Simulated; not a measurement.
GaAs:

```xyz
4
Lattice="3.9936 0.0000 0.0000 -1.9968 3.4586 0.0000 0.0000 0.0000 6.5861" Properties=species:S:1:pos:R:3 pbc="T T T"
As    1.9968    1.1529    5.7564
As    0.0000    2.3057    2.4633
Ga    1.9968    1.1529    3.2929
Ga    0.0000    2.3057    6.5860
```

Measurements of this composition are mostly on another form, of space group No. 216.

Program: an electronic-structure code. Alike in all runs: potentials or basis built-in PAW; cell as given. Hardware: 2 threads of Intel(R) Xeon(R) Processor @ 2.50GHz (Skylake/Cascade Lake), with other jobs on the host.

**Question.** Order these runs on this cell by their wall time, lowest first.
A. task band structure; level LDA; spin off; k mesh 8 × 8 × 4; cutoff (eV) 420; smearing fermi-dirac 0.05 eV; points for each segment of the path 14
B. task band structure; level PBE; spin SOC, no magnetisation; k mesh 6 × 6 × 3; cutoff (eV) 420; smearing fermi-dirac 0.05 eV; points for each segment of the path 14
C. task band structure; level r2SCAN; spin off; k mesh 8 × 8 × 4; cutoff (eV) 500; smearing fermi-dirac 0.05 eV; points for each segment of the path 14
D. task single point; level PBE; spin off; k mesh 8 × 8 × 4; cutoff (eV) 420; smearing gaussian 0.012 eV

**Answer.** D (6.6 s), A (16 s), C (40 s), B (94 s).
